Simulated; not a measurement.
# VClO (Pmmn): band structure with PBEsol

Aim: the band structure of VClO with PBEsol.

Everything below comes from runs of the program. Logs are shortened: lines on timing, memory, paths and dates and some standing lists are left out, and cuts for length are marked.

## (1) The structure

It takes space group Pmmn (No. 59, orthorhombic). Conventional cell: a = 3.300 Å, b = 3.780 Å, c = 7.910 Å, α = 90.00°, β = 90.00°, γ = 90.00°. Around V (site symmetry mm2) lie 4 O at 1.97 to 2.08 Å. Cl (site symmetry mm2) is surrounded by 2 V at 2.36 Å. O (site symmetry mm2) is surrounded by 4 V at 1.97 to 2.08 Å.

## (2) Band structure, PBEsol, collinear spin, ferromagnetic start

Input file input.yaml:

```yaml
crystal:
  lattice:
    - [3.3, 0.0, 0.0]
    - [0.0, 3.78, 0.0]
    - [0.0, 0.0, 7.91]
  atoms:
    - { symbol: V, position: [0.5, 0.0, 0.8852], spin: 2.0 }
    - { symbol: V, position: [0.0, 0.5, 0.1148], spin: 2.0 }
    - { symbol: Cl, position: [0.0, 0.0, 0.6721] }
    - { symbol: Cl, position: [0.5, 0.5, 0.3279] }
    - { symbol: O, position: [0.0, 0.0, 0.0458] }
    - { symbol: O, position: [0.5, 0.5, 0.9542] }
hamiltonian:
  xc: pbesol
  pseudopotentials: { kind: paw }
magnetization:
  spin_polarized: true
kpoints:
  mp_grid: { grid: [8, 7, 4] }
  band_path:
    path:
      - [[0.0, 0.0, 0.0], [0.5, 0.0, 0.0], [0.5, 0.5, 0.0], [0.0, 0.5, 0.0], [0.0, 0.0, 0.0], [0.0, 0.0, 0.5], [0.5, 0.0, 0.5], [0.5, 0.5, 0.5], [0.0, 0.5, 0.5], [0.0, 0.0, 0.5]]
      - [[0.0, 0.5, 0.0], [0.0, 0.5, 0.5]]
      - [[0.5, 0.0, 0.5], [0.5, 0.0, 0.0]]
      - [[0.5, 0.5, 0.0], [0.5, 0.5, 0.5]]
    npoints: 14
scf:
  occupations: { method: fermi_dirac, width: 0.05 }
  n_extra_bands: 15
output:
  forces: true
  stress: true
  eigenvalues: true
  fatbands: true
  write_density: true
  write_potential: true
  elf: true
  volumetric_format: npy
```

Potentials or basis: built-in PAW.

Command:

```bash
$ dft run input.yaml --threads 2 --pin off --max-ram 5632MiB --backend cpu --events-out ev --progress --plain --runs-dir out
```

Standard output:

```text
Warning: RAYON_NUM_THREADS=2 ignored (pool sized by the plan → 2); use --threads N
scf.n_extra_bands = 15 over 26 filled bands (N_el = 52.0): the run solves 41 bands
Engine: dft, aarch64-unknown-linux-gnu
Pseudopotentials: kind: paw
Pseudopotential: V, paw, valence charge 13, recommended cutoff 420 eV (normal), V.paw
Pseudopotential: Cl, paw, valence charge 7, recommended cutoff 420 eV (normal), Cl.paw
Pseudopotential: O, paw, valence charge 6, recommended cutoff 420 eV (normal), O.paw
Functional definition: PBEsol
  exchange = pbesol_x
  correlation = pbesol_c
Crystal: 6 atoms, lattice volume = 98.669 Å³
Basis set: ecut = 420 eV, 1957 PW (Γ), exchange–correlation on 48×54×108 points (8 copies of the dense FFT grid, shifted against one another)
Bands: 41, of which v1, the nominal top of the filled ones, is band 26 counted from 1 (25 counted from 0)
Symmetry: 8 space group operations
Space group: Pmmn (ITA 59), of the structure as read, at distance tolerance 4.6e-5 Å
Magnetic group: BNS 59.405 (UNI 503), of the structure as read, at distance tolerance 4.6e-5 Å
k-points: 60 of 224
Non-local potential: V, projectors of the file, l = 0: 3, l = 1: 2, l = 2: 3, l = 3: 1
Non-local potential: Cl, projectors of the file, l = 0: 2, l = 1: 2, l = 2: 2
Non-local potential: O, projectors of the file, l = 0: 2, l = 1: 2, l = 2: 1
PAW form: soft (Blöchl's): semilocal exchange-correlation on the pseudo side does not see the compensation charge
PAW frozen core: V, regenerated for the run's functional, and the local potential with it (the file was generated under x = pbe(κ = 0.804, μ = 0.2195149727645171), c = pbe(β = 0.06672455060314922))
PAW frozen core: Cl, regenerated for the run's functional, and the local potential with it (the file was generated under x = pbe(κ = 0.804, μ = 0.2195149727645171), c = pbe(β = 0.06672455060314922))
PAW frozen core: O, regenerated for the run's functional, and the local potential with it (the file was generated under x = pbe(κ = 0.804, μ = 0.2195149727645171), c = pbe(β = 0.06672455060314922))
PAW one-centre angular grid: V, 590 points (default); XC on 64 Gauss nodes
PAW one-centre angular grid: Cl, 110 points (default); XC on 64 Gauss nodes
PAW one-centre angular grid: O, 110 points (default); XC on 64 Gauss nodes
Initial density: superposition of atomic densities (chi_scale 0.1, normalization cell, long waves kept (reshape's long-wave potential 0.52 eV rms))
Starting moments: Σ|m| = 4 μB on 2 of 6 sites
Initial wavefunctions: pseudopotential atomic-orbital guess
Functional: x = pbesol(κ = 0.804, μ = 0.12345679012345678), c = pbesol(β = 0.046)
SCF iter   1: F=—  HF=-9022.278108 eV  |F-HF|=—  |Δ(HF+E_count)|=         —  Δρ=8.22e-2 (↑8.22e-2 ↓3.94e-2)  dr2=4.29e1  dr2_m=7.34e-1  M=4.000 μB ∫|m|=5.187 μB  β_m=0.30  ethr=3.10e-3  ⟨swp⟩=6.3  Hψ=21157  notcnv=0  defer=37
Mixer restart at iter 1: flushing history
preconditioner: auto → Resta (q_TF=auto, 2.452 Å⁻¹)  ε∞=4.3  [insulator: Δε(μ)=0.123 eV  Ē_g=12.264 eV  σ=0.050 eV  W_gap=0.54  n_scr=22 (ndim 8)  ℏωp=22.4 eV  f_vac=0.068  D(μ)=1.31/eV (n_scr^D=2)  ε∞_Penn≈4.3]
spin=Collinear: Resta preconditioning applied to the charge; magnetization (m = ρ↑ − ρ↓) channel mixes plain (no charge-response kernel on spin).
SCF iter   2: F=—  HF=-9020.271977 eV  |F-HF|=—  |Δ(HF+E_count)|=    2.01e0  Δρ=2.44e-2 (↑2.44e-2 ↓1.68e-2)  dr2=3.16e0  dr2_m=1.18e-1  M=4.000 μB ∫|m|=4.266 μB  β_m=0.34  ethr=3.10e-3  ⟨swp⟩=3.1  Hψ=10286  notcnv=0  defer=797
preconditioner: auto → Kerker (q_TF=auto, 2.452 Å⁻¹)  [metal: Δε(μ)=0.011 eV  Ē_g=12.231 eV  σ=0.050 eV  W_gap=0.06  n_scr=22 (ndim 8)  ℏωp=22.4 eV  f_vac=0.054  D(μ)=5.77/eV (n_scr^D=56)]
spin=Collinear: Kerker preconditioning applied to the charge; magnetization (m = ρ↑ − ρ↓) channel mixes plain (no charge-response kernel on spin).
SCF iter   3: F=—  HF=-9019.872373 eV  |F-HF|=—  |Δ(HF+E_count)|=   4.00e-1  Δρ=1.52e-2 (↑1.52e-2 ↓1.06e-2)  dr2=1.10e0  dr2_m=4.61e-2  M=4.000 μB ∫|m|=4.214 μB  β_m=0.53  ethr=3.10e-3  ⟨swp⟩=2.0  Hψ=6754  notcnv=0  defer=830
SCF iter   4: F=—  HF=-9019.548026 eV  |F-HF|=—  |Δ(HF+E_count)|=   3.24e-1  Δρ=4.92e-3 (↑4.92e-3 ↓3.37e-3)  dr2=8.12e-2  dr2_m=1.70e-3  M=4.000 μB ∫|m|=4.190 μB  β_m=0.76  ethr=2.11e-3  ⟨swp⟩=2.1  Hψ=6801  notcnv=0  defer=834
SCF iter   5: F=—  HF=-9019.562236 eV  |F-HF|=—  |Δ(HF+E_count)|=   1.42e-2  Δρ=1.14e-3 (↑1.14e-3 ↓1.04e-3)  dr2=1.39e-2  dr2_m=1.17e-4  M=4.000 μB ∫|m|=4.193 μB  β_m=0.86  ethr=1.56e-4  ⟨swp⟩=2.2  Hψ=8119  notcnv=0  defer=848
SCF iter   6: F=—  HF=-9019.565391 eV  |F-HF|=—  |Δ(HF+E_count)|=   3.16e-3  Δρ=8.47e-4 (↑8.47e-4 ↓4.56e-4)  dr2=3.86e-3  dr2_m=8.14e-5  M=4.000 μB ∫|m|=4.192 μB  β_m=0.93  ethr=2.68e-5  ⟨swp⟩=2.0  Hψ=5971  notcnv=0  defer=848
SCF iter   7: F=—  HF=-9019.566504 eV  |F-HF|=—  |Δ(HF+E_count)|=   1.11e-3  Δρ=4.32e-4 (↑4.32e-4 ↓1.94e-4)  dr2=8.45e-4  dr2_m=1.99e-5  M=4.000 μB ∫|m|=4.192 μB  β_m=0.97  ethr=7.43e-6  ⟨swp⟩=2.0  Hψ=5514  notcnv=0  defer=848
SCF iter   8: F=—  HF=-9019.566578 eV  |F-HF|=—  |Δ(HF+E_count)|=   7.46e-5  Δρ=1.74e-4 (↑1.74e-4 ↓1.32e-4)  dr2=1.10e-4  dr2_m=8.97e-7  M=4.000 μB ∫|m|=4.191 μB  β_m=0.89  ethr=1.62e-6  ⟨swp⟩=2.4  Hψ=6883  notcnv=0  defer=848
SCF iter   9: F=—  HF=-9019.566572 eV  |F-HF|=—  |Δ(HF+E_count)|=   6.34e-6  Δρ=9.51e-5 (↑9.51e-5 ↓4.53e-5)  dr2=3.45e-5  dr2_m=1.06e-6  M=4.000 μB ∫|m|=4.192 μB  β_m=0.85  ethr=2.12e-7  ⟨swp⟩=2.3  Hψ=7021  notcnv=0  defer=848
SCF iter  10: F=—  HF=-9019.566568 eV  |F-HF|=—  |Δ(HF+E_count)|=   3.82e-6  Δρ=2.18e-5 (↑2.18e-5 ↓1.77e-5)  dr2=3.47e-6  dr2_m=4.02e-8  M=4.000 μB ∫|m|=4.192 μB  β_m=0.89  ethr=6.63e-8  ⟨swp⟩=2.4  Hψ=6615  notcnv=0  defer=848
SCF iter  11: F=—  HF=-9019.566569 eV  |F-HF|=—  |Δ(HF+E_count)|=   4.83e-7  Δρ=5.55e-6 (↑5.55e-6 ↓4.64e-6)  dr2=1.11e-7  dr2_m=1.93e-9  M=4.000 μB ∫|m|=4.192 μB  β_m=0.95  ethr=6.67e-9  ⟨swp⟩=2.3  Hψ=6271  notcnv=0  defer=848
SCF iter  12: F=-9019.566569 eV  HF=-9019.566569 eV  |F-HF|=7.51e-9  |Δ(HF+E_count)|=   8.86e-8  Δρ=1.53e-6 (↑1.53e-6 ↓1.37e-6)  dr2=1.44e-8  dr2_m=1.34e-10  M=4.000 μB ∫|m|=4.192 μB  ethr=1.92e-10  ⟨swp⟩=13.6  Hψ=35006  notcnv=0
SCF 1 converged in 12 iterations: F = -9019.566569 eV  dr2 = 1.44e-8
NSCF: frozen V_eff on 172 k-points
SCF converged after 12 iterations
Magnetization: 4.0000 μB (28.0000 up, 24.0000 down)
Absolute magnetization: 4.1915 μB (∫|ρ↑−ρ↓|, with the PAW one-centre terms)
Spin contamination: 0.0330 ħ² per cell (⟨S²⟩ above its minimum at these occupations)
Per-site moments (μB) at R_I (Å): [(1.5011496298026028, 0.811481625499087), (1.5011496298026024, 0.811481625499087), (-0.007225245871873376, 0.9729945698953251), (-0.007225245871873497, 0.9729945698953252), (-0.0207009749753076, 0.811481625499087), (-0.020700974975307568, 0.811481625499087)]
Free energy (F): -9019.566569 eV
Harris-Foulkes:  -9019.566569 eV  (|F-HF|=7.51e-9)
Internal energy: -9019.519077 eV  (E = F + TS)
E sigma→0 (E₀):  -9019.542823 eV
Entropy (-TS):   -0.047492 eV (-7.915 meV/atom)
Fermi energy:    7.501199 eV
--- Per-component energies (eV) ---
  E_band       = -590.247905
  E_kinetic    = 1338.370506
  E_local      = -6491.026441  (includes V_loc(G=0)·N_el)
  E_nonlocal   = 69.382800
  E_hartree    = 2854.530798
  E_xc         = -613.354727
  E_vxc        = -755.142456  (∫ρ·V_xc dr)
  E_paw        = -3762.086127  (= ΣΔE_a)
  E_vpaw       = -460.893901  (= ΣTr[D̂ρ^β])
  E_aug_tail   = 0.005665  (compensation charges beyond the density's cutoff)
  E_ewald      = -2415.868349
  E_core_change = 0.526798  (= ΣΔE_core)
  E_smearing   = -0.047492  (= −TS)
  E_closure    = -0.000000  (closes the sum)
  Σ components = -9019.566569   (vs F -9019.566569, Δ=0.00e0)
--- Forces (eV/Å), atoms counted from 1 ---
  atom   1  V      0.00000000     0.00000000     0.29038044
  atom   2  V      0.00000000     0.00000000    -0.29038044
  atom   3  Cl     0.00000000     0.00000000     0.27782151
  atom   4  Cl     0.00000000     0.00000000    -0.27782151
  atom   5  O      0.00000000     0.00000000     0.09317060
  atom   6  O      0.00000000     0.00000000    -0.09317060
  max |Σ_I F_I| component: 5.55e-17 eV/Å
--- Stress (GPa, compression-positive) ---
       -2.182735       0.000000       0.000000
        0.000000      -3.642167       0.000000
        0.000000       0.000000      -2.538307
  P = ⅓ Tr σ = -2.7877 GPa (-27.877 kbar)
--- Band table (eV; the first three rows and the last of 120) ---
  k-point 0 ↑: bands = ["-57.9384", "-57.9140", "-32.0243", "-31.9379", "-31.9363", "-31.8409", "-31.8256", "-31.7664", "-12.7135", "-11.4917", "-8.6567", "-8.5000", "0.3898", "0.7068", "1.2265", "1.2592", "2.9013", "2.9078", "3.7009", "3.8433", "3.8511", "4.1761", "4.2161", "4.6219", "6.3326", "6.6855", "6.8858", "7.2236", "8.1568", "8.5103", "9.1099", "9.6053", "9.6394", "9.8295", "11.3992", "13.1069", "14.8429", "15.2092", "16.2557", "17.2804", "17.3429"]
  k-point 1 ↑: bands = ["-57.9384", "-57.9140", "-32.0243", "-31.9378", "-31.9363", "-31.8409", "-31.8256", "-31.7664", "-12.7131", "-11.4917", "-8.6987", "-8.4563", "0.3899", "0.5913", "1.2277", "1.3828", "2.8800", "3.0585", "3.6580", "3.9056", "3.9162", "3.9992", "4.1598", "4.5728", "6.3327", "6.6867", "6.9031", "7.2235", "8.1170", "8.5494", "9.0773", "9.5327", "9.7217", "9.8839", "11.7005", "12.9782", "14.5095", "15.1522", "16.1455", "17.0720", "17.4813"]
  k-point 2 ↑: bands = ["-57.9384", "-57.9140", "-32.0243", "-31.9379", "-31.9363", "-31.8409", "-31.8256", "-31.7664", "-12.7127", "-11.4917", "-8.7291", "-8.4242", "0.3897", "0.5057", "1.2286", "1.4725", "2.8599", "3.3813", "3.6159", "3.6292", "3.9596", "3.9900", "4.1373", "4.5133", "6.3327", "6.6875", "6.9196", "7.2234", "8.0833", "8.5823", "9.0542", "9.4993", "9.7646", "9.9233", "12.3598", "12.4728", "14.2464", "15.0751", "16.1261", "16.9108", "17.2608"]
  k-point 59 ↓: bands = ["-56.0293", "-56.0293", "-30.3262", "-30.3262", "-29.9518", "-29.9518", "-29.9057", "-29.9057", "-11.6018", "-11.6018", "-8.0725", "-8.0725", "0.0973", "0.0973", "2.0080", "2.0080", "2.2567", "2.2567", "2.8292", "2.8292", "3.2962", "3.2962", "3.9190", "3.9190", "8.6011", "8.6011", "9.3890", "9.3890", "9.8428", "9.8428", "10.4846", "10.4846", "11.1565", "11.1565", "14.1223", "14.1223", "15.2538", "15.2538", "16.6983", "16.6983", "17.7151"]
```

It took 39 s on 2 threads of Arm Neoverse V2, shared host; peak memory 0.8 GiB.

What came out:

* Free energy: -9019.5666 eV
* Pressure: -2.8 GPa
* Largest force: 0.290 eV/Å
* Band gap on the k mesh: none (metal or under the smearing width)
* Net moment: 4.00 μB per cell
* Absolute moment: 4.19 μB per cell
* Site moments: V +1.50; Cl -0.01; O -0.02 μB

Forces in eV/Å, atoms in the order of the input:
```
V    0.000  0.000  0.290
V    0.000  0.000 -0.290
Cl   0.000  0.000  0.278
Cl   0.000  0.000 -0.278
O    0.000  0.000  0.093
O    0.000  0.000 -0.093
```

Levels at the corners of the path, in eV from the Fermi level:
Spin up:
| point | band 25 | band 26 | band 27 | band 28 | band 29 | band 30 | band 31 | band 32 |
| --- | --- | --- | --- | --- | --- | --- | --- | --- |
| Γ | -1.17 | -0.82 | -0.62 | -0.28 | 0.66 | 1.01 | 1.61 | 2.10 |
| X | -0.30 | -0.30 | -0.20 | -0.20 | 0.34 | 0.34 | 1.69 | 1.69 |
| S | -0.43 | -0.43 | -0.25 | -0.25 | 0.36 | 0.36 | 2.04 | 2.04 |
| Y | -0.92 | -0.92 | 0.05 | 0.05 | 0.28 | 0.28 | 2.34 | 2.34 |
| Γ | -1.17 | -0.82 | -0.62 | -0.28 | 0.66 | 1.01 | 1.61 | 2.10 |
| Z | -1.17 | -0.81 | -0.58 | -0.28 | 0.58 | 1.08 | 1.55 | 2.00 |
| U | -0.31 | -0.31 | -0.22 | -0.22 | 0.35 | 0.35 | 1.58 | 1.58 |
| R | -0.44 | -0.44 | -0.23 | -0.23 | 0.30 | 0.30 | 2.03 | 2.03 |
| T | -0.95 | -0.95 | 0.05 | 0.05 | 0.22 | 0.22 | 2.23 | 2.23 |
| Z | -1.17 | -0.81 | -0.58 | -0.28 | 0.58 | 1.08 | 1.55 | 2.00 |
| Y | -0.92 | -0.92 | 0.05 | 0.05 | 0.28 | 0.28 | 2.34 | 2.34 |
| T | -0.95 | -0.95 | 0.05 | 0.05 | 0.22 | 0.22 | 2.23 | 2.23 |
| U | -0.31 | -0.31 | -0.22 | -0.22 | 0.35 | 0.35 | 1.58 | 1.58 |
| X | -0.30 | -0.30 | -0.20 | -0.20 | 0.34 | 0.34 | 1.69 | 1.69 |
| S | -0.43 | -0.43 | -0.25 | -0.25 | 0.36 | 0.36 | 2.04 | 2.04 |
| R | -0.44 | -0.44 | -0.23 | -0.23 | 0.30 | 0.30 | 2.03 | 2.03 |
Spin down:
| point | band 22 | band 23 | band 24 | band 25 | band 26 | band 27 |
| --- | --- | --- | --- | --- | --- | --- |
| Γ | -3.25 | -3.17 | -2.86 | 0.86 | 1.16 | 1.39 |
| X | -3.98 | -2.99 | -2.99 | 1.49 | 1.49 | 1.88 |
| S | -4.16 | -3.73 | -3.73 | 1.13 | 1.13 | 1.89 |
| Y | -3.68 | -3.30 | -3.30 | 1.04 | 1.04 | 1.85 |
| Γ | -3.25 | -3.17 | -2.86 | 0.86 | 1.16 | 1.39 |
| Z | -3.38 | -3.24 | -2.98 | 0.86 | 1.23 | 1.35 |
| U | -4.02 | -2.99 | -2.99 | 1.49 | 1.49 | 1.87 |
| R | -4.22 | -3.62 | -3.62 | 1.10 | 1.10 | 1.90 |
| T | -3.30 | -3.08 | -3.08 | 1.03 | 1.03 | 1.79 |
| Z | -3.38 | -3.24 | -2.98 | 0.86 | 1.23 | 1.35 |
| Y | -3.68 | -3.30 | -3.30 | 1.04 | 1.04 | 1.85 |
| T | -3.30 | -3.08 | -3.08 | 1.03 | 1.03 | 1.79 |
| U | -4.02 | -2.99 | -2.99 | 1.49 | 1.49 | 1.87 |
| X | -3.98 | -2.99 | -2.99 | 1.49 | 1.49 | 1.88 |
| S | -4.16 | -3.73 | -3.73 | 1.13 | 1.13 | 1.89 |
| R | -4.22 | -3.62 | -3.62 | 1.10 | 1.10 | 1.90 |

Caveat: semilocal functionals often make such compounds metallic where correlation or magnetic order opens a gap, which also shifts bond lengths; the PAW data sets come from PBE, with cores solved anew for the run's functional, which leaves a small shift of forces and pressure.
